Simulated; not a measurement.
input.yaml

```yaml
crystal:
  lattice:
    - [0.0, 3.2988960043, 3.2988960043]
    - [3.2988960043, 0.0, 3.2988960043]
    - [3.2988960043, 3.2988960043, 0.0]
  atoms:
    - { symbol: Tl, position: [0.0, 0.0, 0.0] }
    - { symbol: Br, position: [0.5, 0.5, 0.5] }
basis:
  ecutwfc: 420
kpoints:
  mp_grid: { grid: [8, 8, 8] }
hamiltonian:
  xc: pbe
scf:
  occupations: { method: gaussian, width: 0.02 }
output:
  forces: true
  stress: true
  eigenvalues: true
  populations: true
```

Command:
```bash
dft run input.yaml --threads 1 --pin off --max-ram 1331MiB --backend cpu --events-out ev --progress --plain --runs-dir out
```

Level of theory: DFT PBE, scalar-relativistic, plane waves, PAW.

From the run's log, abridged:

```
Pseudopotentials: kind: paw
Pseudopotential: Tl, paw, valence charge 13, recommended cutoff 420 eV (normal)
Pseudopotential: Br, paw, valence charge 7, recommended cutoff 420 eV (normal)
Functional definition: PBE
Crystal: 2 atoms, lattice volume = 71.802 Å³
Basis set: ecut = 420 eV, 1411 PW (Γ), exchange–correlation on 64×64×64 points (8 copies of the dense FFT grid, shifted against one another)
Bands: 14, of which v1, the nominal top of the filled ones, is band 10 counted from 1 (9 counted from 0)
Symmetry: 48 space group operations
Space group: Fm-3m (ITA 225), of the structure as read, at distance tolerance 4.2e-5 Å
k-points: 29 of 512
Initial density: superposition of atomic densities (neutral atoms: chi_scale 0, normalization atom), corrected by the library's trained network
Initial wavefunctions: pseudopotential atomic-orbital guess
Functional: x = pbe(κ = 0.804, μ = 0.21951497), c = pbe(β = 0.06672455)
SCF iter   1: F=—  HF=-14229.071160 eV  |F-HF|=—  |Δ(HF+E_count)|=         —  Δρ=7.52e-4  dr2=4.08e-4  ethr=1.77e-3  ⟨swp⟩=6.7  Hψ=2325  notcnv=0
SCF iter   2: F=—  HF=-14229.070301 eV  |F-HF|=—  |Δ(HF+E_count)|=   8.59e-4  Δρ=5.72e-4  dr2=5.14e-4  ethr=2.04e-6  ⟨swp⟩=3.3  Hψ=1283  notcnv=0
SCF iter   3: F=—  HF=-14229.070183 eV  |F-HF|=—  |Δ(HF+E_count)|=   1.18e-4  Δρ=2.38e-4  dr2=7.50e-5  ethr=2.04e-6  ⟨swp⟩=2.0  Hψ=513  notcnv=0
SCF iter   4: F=—  HF=-14229.070210 eV  |F-HF|=—  |Δ(HF+E_count)|=   2.71e-5  Δρ=9.23e-5  dr2=8.60e-6  ethr=3.75e-7  ⟨swp⟩=2.0  Hψ=805  notcnv=0
SCF iter   5: F=—  HF=-14229.070209 eV  |F-HF|=—  |Δ(HF+E_count)|=   1.35e-6  Δρ=4.37e-5  dr2=2.59e-6  ethr=4.30e-8  ⟨swp⟩=2.6  Hψ=671  notcnv=0
SCF iter   6: F=—  HF=-14229.070209 eV  |F-HF|=—  |Δ(HF+E_count)|=   3.95e-7  Δρ=1.14e-5  dr2=1.78e-7  ethr=1.30e-8  ⟨swp⟩=2.0  Hψ=508  notcnv=0
SCF iter   7: F=-14229.070209 eV  HF=-14229.070209 eV  |F-HF|=4.41e-9  |Δ(HF+E_count)|=   2.62e-8  Δρ=2.01e-6  dr2=5.94e-9  ethr=5.00e-10  ⟨swp⟩=5.8  Hψ=1874  notcnv=0
SCF 1 converged in 7 iterations: F = -14229.070209 eV  dr2 = 5.94e-9
SCF converged after 7 iterations
Free energy (F): -14229.070209 eV
Harris-Foulkes:  -14229.070209 eV  (|F-HF|=4.41e-9)
Internal energy: -14229.070209 eV  (E = F + TS)
E sigma→0 (E₀):  -14229.070209 eV
Fermi energy:    5.175484 eV
--- Per-component energies (eV) ---
  E_band       = -65.549076
  E_kinetic    = 464.922220
  E_local      = -1349.520165  (includes V_loc(G=0)·N_el)
  E_nonlocal   = 388.172789
  E_hartree    = 478.636008
  E_xc         = -495.732408
  E_vxc        = -245.878997  (∫ρ·V_xc dr)
  E_paw        = -12408.418491  (= ΣΔE_a)
  E_vpaw       = -280.516266  (= ΣTr[D̂ρ^β])
  E_aug_tail   = 0.000033  (compensation charges beyond the density's cutoff)
  E_ewald      = -1307.130195
  E_smearing   =  0.000000  (= −TS)
--- Forces (eV/Å), atoms counted from 1 ---
  atom   1  Tl     0.00000000     0.00000000     0.00000000
  atom   2  Br     0.00000000     0.00000000     0.00000000
--- Stress (GPa, compression-positive) ---
        1.555525       0.000000       0.000000
        0.000000       1.555525       0.000000
        0.000000       0.000000       1.555525
  P = ⅓ Tr σ = 1.5555 GPa (15.555 kbar)
--- Band table (eV; the first three rows and the last of 29) ---
  k-point 0: bands = ["-9.8642", "-5.9263", "-5.9263", "-5.9263", "-5.9184", "-5.9184", "-0.1015", "2.3519", "2.3519", "2.3519", "10.3899", "10.3899", "10.3899", "12.2155"]
  k-point 1: bands = ["-9.8395", "-5.9264", "-5.9264", "-5.9263", "-5.9189", "-5.9189", "-0.3209", "2.3754", "2.3754", "2.6325", "9.2996", "9.8880", "9.8880", "12.0670"]
  k-point 2: bands = ["-9.7787", "-5.9386", "-5.9386", "-5.9266", "-5.9080", "-5.9080", "-0.7388", "2.4353", "2.4353", "3.2309", "7.8181", "9.0586", "9.0586", "12.0703"]
  k-point 28: bands = ["-9.6935", "-5.9275", "-5.9149", "-5.9149", "-5.8799", "-5.8259", "-0.3706", "1.3406", "1.3406", "3.2308", "7.9829", "9.1952", "9.1952", "13.1094"]
--- Löwdin populations: 2 sites ---
  site symbol q [e]
     0     Tl     12.8114
     1     Br      7.1659
  spilling = 0.001138 (of n_electrons = 20.000000)
```

Self-consistency was reached.

Spin–orbit coupling is left out, which can shift energies with elements as heavy as these.

Cost: the PBE single point behind this (2 atoms in its input) took 6.5 s (wall time) on one thread (processor not recorded). The program was a development build.
